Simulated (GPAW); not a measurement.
# CdI2 (P-3m1) in GPAW: reference runs

Aim: a first look at CdI2 with PBE, on the cell as given and on a disturbed one.

Everything below comes from runs of GPAW 26.7.0. Logs are shortened: lines on timing, memory, paths and dates and some standing lists are left out, and cuts for length are marked. The log counts tension as positive stress, the text compression.

### 1 The structure

Symmetry: P-3m1, No. 164, trigonal system. Conventional cell: a = 4.244 Å, b = 4.244 Å, c = 6.859 Å, α = 90.00°, β = 90.00°, γ = 120.00°. I (site symmetry 3m) has 3 Cd at 2.99 Å as nearest neighbours. Around Cd (site symmetry -3m) lie 6 I at 2.99 Å.

### 2 Single point, PBE

The input, run.py:

```python
from ase import Atoms
from ase.dft.bandgap import bandgap
from ase.io import write
from ase.units import Bohr, GPa
from gpaw import GPAW, PW
from gpaw.elf import elf_from_dft_calculation

atoms = Atoms(['I', 'I', 'Cd'],
              cell=[[4.244, 0.0, 0.0],
                    [-2.122, 3.6754118137, 0.0],
                    [0.0, 0.0, 6.859]],
              scaled_positions=[[0.6666666667, 0.3333333333, 0.7508],
                                [0.3333333333, 0.6666666667, 0.2492],
                                [0.0, 0.0, 0.0]],
              pbc=True)

calc = GPAW(mode=PW(600),
            xc='PBE',
            kpts={'size': (7, 7, 4), 'gamma': True},
            occupations={'name': 'fermi-dirac', 'width': 0.05},
            nbands=24,
            convergence={'density': 1e-05, 'energy': 1e-05},
            maxiter=150,
            txt='gpaw.txt')
atoms.calc = calc
energy = atoms.get_potential_energy()
forces = atoms.get_forces()
stress = atoms.get_stress()
calc.write('gs.gpw')
write('result.traj', atoms)
print(f'Energy: {energy:.6f} eV')
print('Forces (eV/A):')
print(forces.round(4))
print('Stress (GPa):', (stress / GPa).round(3))
print('Fermi level:', round(calc.get_fermi_level(), 4), 'eV')
print(f'Gap: {bandgap(calc)[0]:.4f} eV, direct: {bandgap(calc, direct=True)[0]:.4f} eV')

# fields on the real-space grid
write('density.cube', atoms, data=calc.get_pseudo_density() * Bohr**3)
write('potential.cube', atoms, data=calc.get_electrostatic_potential())
write('elf.cube', atoms, data=elf_from_dft_calculation(calc).data)
```

Potentials or basis: GPAW PAW data sets (gpaw-data 1.2.1), pw.

Started as:

```console
$ OMP_NUM_THREADS=1 python run.py
```

gpaw.txt:

```text
__  _  _
 | _ |_)|_||  |
 |__||  | ||/\| - 26.7.0

Input parameters:
  mode=PW(ecut=600.0),
  convergence={'density': 1e-05, 'energy': 1e-05},
  kpts=MonkhorstPack(size=(7, 7, 4), gamma=True),
  maxiter=150,
  nbands=24,
  occupations=Occupations(name='fermi-dirac', width=0.05),
  xc=XC(name='PBE')

Diagonalizing LCAO Hamiltonian
Converting LCAO to pw mode

             I

         I

       Cd

Atoms  # Å, Bohr magnetons
|   | symbol |         x |        y |        z |    initial magnetic moments |
|---|--------|-----------|----------|----------|-----------------------------|
| 0 |      I |  2.122000 | 1.225137 | 5.149737 | ( 0.0000,  0.0000,  0.0000) |
| 1 |      I | -0.000000 | 2.450275 | 1.709263 | ( 0.0000,  0.0000,  0.0000) |
| 2 |     Cd |  0.000000 | 0.000000 | 0.000000 | ( 0.0000,  0.0000,  0.0000) |

Unit cell  # Å
| periodic |         x |        y |        z |  lengths |     angles |
|----------|-----------|----------|----------|----------|------------|
|      yes |  4.244000 | 0.000000 | 0.000000 | 4.244000 |  90.000000 |
|      yes | -2.122000 | 3.675412 | 0.000000 | 4.244000 |  90.000000 |
|      yes |  0.000000 | 0.000000 | 6.859000 | 6.859000 | 120.000000 |

Number of symmetries: 12
Symmetry operations  # r_c * U_cc + t_c -> r_c
|    | kind |            matrix            |
|----|------|------------------------------|
|  0 |  σ   |  1, 1, 0,  0,-1, 0,  0, 0, 1 |
|  1 |  S6  |  1, 1, 0, -1, 0, 0,  0, 0,-1 |
|  2 |  E   |  1, 0, 0,  0, 1, 0,  0, 0, 1 |
|  3 |  C2  |  1, 0, 0, -1,-1, 0,  0, 0,-1 |
|  4 |  C2  |  0, 1, 0,  1, 0, 0,  0, 0,-1 |
|  5 |  C3  |  0, 1, 0, -1,-1, 0,  0, 0, 1 |
|  6 |  S6  |  0,-1, 0,  1, 1, 0,  0, 0,-1 |
|  7 |  σ   |  0,-1, 0, -1, 0, 0,  0, 0, 1 |
|  8 |  σ   | -1, 0, 0,  1, 1, 0,  0, 0, 1 |
|  9 |  i   | -1, 0, 0,  0,-1, 0,  0, 0,-1 |
| 10 |  C3  | -1,-1, 0,  1, 0, 0,  0, 0, 1 |
| 11 |  C2  | -1,-1, 0,  0, 1, 0,  0, 0,-1 |

BZ-sampling:
  Number of BZ points: 196
  Number of IBZ points: 28

  Monkhorst-Pack size: [7, 7, 4]
  Monkhorst-Pack shift: [0.0, 0.0, 0.125]

K-points  # in reciprocal-cell coordinates
|     |                                coordinates |     weight |
|-----|--------------------------------------------|------------|
|   0 | (  0.00000000,   0.00000000,   0.00000000) | 0.00510204 |
|   1 | (  0.00000000,   0.00000000,   0.25000000) | 0.01020408 |
|   2 | (  0.00000000,   0.00000000,   0.50000000) | 0.00510204 |
|   3 | (  0.14285714,   0.00000000,  -0.25000000) | 0.03061224 |
|   4 | (  0.14285714,   0.00000000,   0.00000000) | 0.03061224 |
|   5 | (  0.14285714,   0.00000000,   0.25000000) | 0.03061224 |
|   6 | (  0.14285714,   0.00000000,   0.50000000) | 0.03061224 |
|   7 | (  0.28571429,  -0.14285714,   0.00000000) | 0.03061224 |
|   8 | (  0.28571429,  -0.14285714,   0.25000000) | 0.06122449 |
|   9 | (  0.28571429,  -0.14285714,   0.50000000) | 0.03061224 |
| ... |                                            |            |
|  27 | (  0.42857143,   0.42857143,   0.50000000) | 0.03061224 |

Plane wave coefficients: 3616
Cutoff: 600.0 eV

Spin-components: 1 (collinear spins)
Bands:           24
Projectors:      16
Spin-degeneracy: 2
Datatype:        complex128

Parallelization:
  kpt:    1
  domain: 1
  band:   1

Density:
  Valence electrons: 26.0
  Components: 1
  Grid points: [24 24 40]
  Charge: 0.0  # |e|

Potential:
  Grid points: [24 24 40]

species:
  I:
    name:    Iodine
    Z:       53.0
    valence: 7
    core:    46
    charge:  0.0  # [|e|]
    compensation charges:
      type: gauss
      rc: 0.37  # [Å]
      lmax: 2
    cutoffs:
      filter: 2.06  # [Å]
      core: 2.90  # [Å]
    projectors
    | kind |    occ | energy [eV] | rcut [Å] |
    |------|--------|-------------|----------|
    |   5s |  2.000 |     -17.382 |    1.164 |
    |   5p |  5.000 |      -7.088 |    1.164 |
    |    s |        |       9.829 |    1.164 |
    |    p |        |      20.123 |    1.164 |
    |    d |        |       0.000 |    1.164 |

    Using partial waves for I as LCAO basis

  Cd:
    name:    Cadmium
    Z:       48.0
    valence: 12
    core:    36
    charge:  0.0  # [|e|]
    compensation charges:
      type: gauss
      rc: 0.38  # [Å]
      lmax: 2
    cutoffs:
      filter: 2.12  # [Å]
      core: 2.62  # [Å]
    projectors
    | kind |    occ | energy [eV] | rcut [Å] |
    |------|--------|-------------|----------|
    |   5s |  2.000 |      -5.655 |    1.191 |
    |   5p |  0.000 |      -1.186 |    1.228 |
    |   4d | 10.000 |     -11.739 |    1.164 |
    |    s |        |      21.556 |    1.191 |
    |    p |        |      26.026 |    1.228 |
    |    d |        |      15.473 |    1.164 |

    Using partial waves for Cd as LCAO basis

Reference energy: -539254.709669  # eV

eigensolver:
  PPCG
  Converge bands: occupied
  niter=2

density mixing:
  MSR1-Mixer
  Pratt-step length: 0.05
  Maximum mixing coefficient: 0.75
  Old densities: 10
  SVD Regularization: 0.005
  Good broyden scale: 1.0
  Trust region scale: 1.0
  Backstep threshold: 4.0
  History deletion threshold: 6.0
  Fourier metric: weight=20.0, sigma=0.015

occupation numbers:
  Fermi-Dirac:
    width: 0.0500  # eV

poisson solver:
  ecut: 4800.0  # eV

xc functional:
  name: PBE with 2 nearest neighbor stencil

convergence criteria:
- Maximum integral of absolute [dens]ity change: 1e-05 electrons / valence electron
- Maximum [total energy] change in last 3 cyles: 1e-05 eV / valence electron
- Maximum integral of absolute [eigenst]ate change: 4e-08 eV^2 / valence electron
maximum number of iterations: 150

SCF iterations
|iter     | |      energy | eigst |  dens |
|---------|-|-------------|-------|-------|
|iter:   1| |   -5.971129 | -0.80 |       |
|iter:   2| |   -5.891397 | -2.75 | -1.32 |
|iter:   3| |   -5.649481 | -1.76 | -1.36 |
|iter:   4| |   -5.647261 | -3.54 | -1.88 |
|iter:   5| |   -5.647198 | -4.09 | -2.43 |
|iter:   6| |   -5.647220c| -5.86 | -3.06 |
|iter:   7| |   -5.647222c| -6.84 | -3.62 |
|iter:   8| |   -5.647222c| -7.75c| -4.03 |
|iter:   9| |   -5.647222c| -8.01c| -4.71 |
|iter:  10| |   -5.647222c| -8.62c| -5.39c|

Converged in 10 steps
Energy contributions relative to reference atoms: (reference = -539254.709669)

Energy contributions:
  Kinetic:          24.673216
  Coulomb:         -21.933171
  Zero:              0.015389
  External:          0.000000
  Xc:               -8.402656
  Entropy:          -0.000000
  Spinorbit:         0.000000
  ----------------------------
  Free energy:      -5.647222
  Extrapolated:     -5.647222

dipole moment: (-6.938692, -12.018167, -22.428128)  # |e|*Ang

Fermi level: 4.311
Eigenvalues  # (at kpt = [0.000, 0.000, 0.000])
| band index |      eig [eV] | occ [0-2] |
|------------|---------------|-----------|
|          0 |        -9.209 |     2.000 |
|        ... |               |           |
|          5 |        -4.432 |     2.000 |
|          6 |        -4.432 |     2.000 |
|          7 |        -0.841 |     2.000 |
|          8 |         2.577 |     2.000 |
|          9 |         2.577 |     2.000 |
|         10 |         2.745 |     2.000 |
[... 8 lines left out ...]
|         19 |        12.149 |     0.000 |
|         20 |        12.149 |     0.000 |
|        ... |               |           |
|         23 |        13.214 |     0.000 |

Gap: 2.423 eV
Transition (v -> c):
  (s=0, k=5, n=12, [0.14, 0.00, 0.25]) -> (s=0, k=18, n=13, [0.43, 0.00, -0.25])
Direct/indirect transitions are different
Direct gap: 2.638 eV
Transition at: (s=0, k=0, n=12, [0.00, 0.00, 0.00])

Forces  # eV/Ang
|        x |       y |        z |
|----------|---------|----------|
| -0.00000 | 0.00000 | -0.11632 |  # I    0
|  0.00000 | 0.00000 |  0.11632 |  # I    1
| -0.00000 | 0.00000 |  0.00000 |  # Cd   2

Stress tensor  # eV/Ang^3
|         x |         y |         z |
|-----------|-----------|-----------|
| -0.011405 |  0.000000 |  0.000000 |
|  0.000000 | -0.011405 | -0.000000 |
|  0.000000 | -0.000000 | -0.011505 |

# Writing to gs.gpw (mode='')
```

stdout:

```text
Energy: -5.647222 eV
Forces (eV/A):
[[-0.      0.     -0.1163]
 [ 0.      0.      0.1163]
 [-0.      0.      0.    ]]
Stress (GPa): [-1.827 -1.827 -1.843 -0.     0.     0.   ]
Fermi level: 4.3112 eV
Gap: 2.4227 eV, direct: 2.6382 eV
```

It took 39 s on 1 thread of Arm Neoverse V1, shared host; peak memory 0.22 GiB.

Results:

```
Free energy            : -5.6472 eV
Pressure               : 1.8 GPa
Largest force          : 0.116 eV/Å
Band gap on the k mesh : 2.42 eV, indirect (least direct gap 2.64 eV)
```

Forces in eV/Å, atoms in the order of the input:
```
I    0.000  0.000 -0.116
I    0.000  0.000  0.116
Cd   0.000  0.000  0.000
```

Caveat: spin-orbit coupling is left out, which moves the levels of the heavy elements; an odd mesh through Γ misses points on the zone boundary, where band edges often lie; this functional lacks dispersion, which binds the layers, so the pressure and a relaxed spacing across them are unreliable.

### 3 Single point, PBE (atoms moved at random, drawn with an rms of 0.05 Å)

The input, run.py:

```python
from ase.dft.bandgap import bandgap
from ase.io import read, write
from ase.units import GPa
from gpaw import GPAW, PW

atoms = read('POSCAR')

calc = GPAW(mode=PW(600),
            xc='PBE',
            kpts={'size': (7, 7, 4), 'gamma': True},
            occupations={'name': 'fermi-dirac', 'width': 0.05},
            nbands=24,
            convergence={'density': 1e-05, 'energy': 1e-05},
            maxiter=150,
            txt='gpaw.txt')
atoms.calc = calc
energy = atoms.get_potential_energy()
forces = atoms.get_forces()
stress = atoms.get_stress()
calc.write('gs.gpw')
write('result.traj', atoms)
print(f'Energy: {energy:.6f} eV')
print('Forces (eV/A):')
print(forces.round(4))
print('Stress (GPa):', (stress / GPa).round(3))
print('Fermi level:', round(calc.get_fermi_level(), 4), 'eV')
print(f'Gap: {bandgap(calc)[0]:.4f} eV, direct: {bandgap(calc, direct=True)[0]:.4f} eV')
```

The input, POSCAR:

```
CdI2
1.0
    4.2440000000      0.0000000000      0.0000000000
   -2.1220000000      3.6754118137      0.0000000000
    0.0000000000      0.0000000000      6.8590000000
I Cd
2 1
Direct
    0.6638990000      0.3141720000      0.7547350000
    0.3378540000      0.6653630000      0.2479530000
    0.0020170000     -0.0133150000     -0.0062560000
```

Potentials or basis: GPAW PAW data sets (gpaw-data 1.2.1), pw.

Started as:

```console
$ OMP_NUM_THREADS=1 python run.py
```

Wall time 2.2 min (1 thread of Arm Neoverse V1, shared host); peak memory 0.37 GiB.

Results (log left out):

```yaml
Free_energy: -5.6322 eV
Pressure: 2.2 GPa
Largest_force: 0.364 eV/Å
Band_gap_on_the_k_mesh: 2.45 eV, indirect (least direct gap 2.63 eV)
```

Forces on the atoms (eV/Å):
```
I    0.011  0.048 -0.361
I    0.017 -0.056  0.090
Cd  -0.029  0.008  0.271
```

Stress tensor (GPa, compression positive):
```
 2.15  0.01  0.01
 0.01  2.12 -0.19
 0.01 -0.19  2.26
```

Levels at points of the mesh, in eV from the valence-band top:
```tsv
k point	band 10	band 11	band 12	band 13	band 14	band 15	band 16	band 17
(0.00, 0.00, 0.00)	-0.37	-0.15	-0.12	-0.12	2.51	4.43	6.25	6.37
(0.00, 0.00, 0.50)	-0.52	-0.46	-0.01	-0.01	3.59	4.50	6.07	6.14
```

Caveat: spin-orbit coupling is left out, which moves the levels of the heavy elements; an odd mesh through Γ misses points on the zone boundary, where band edges often lie.
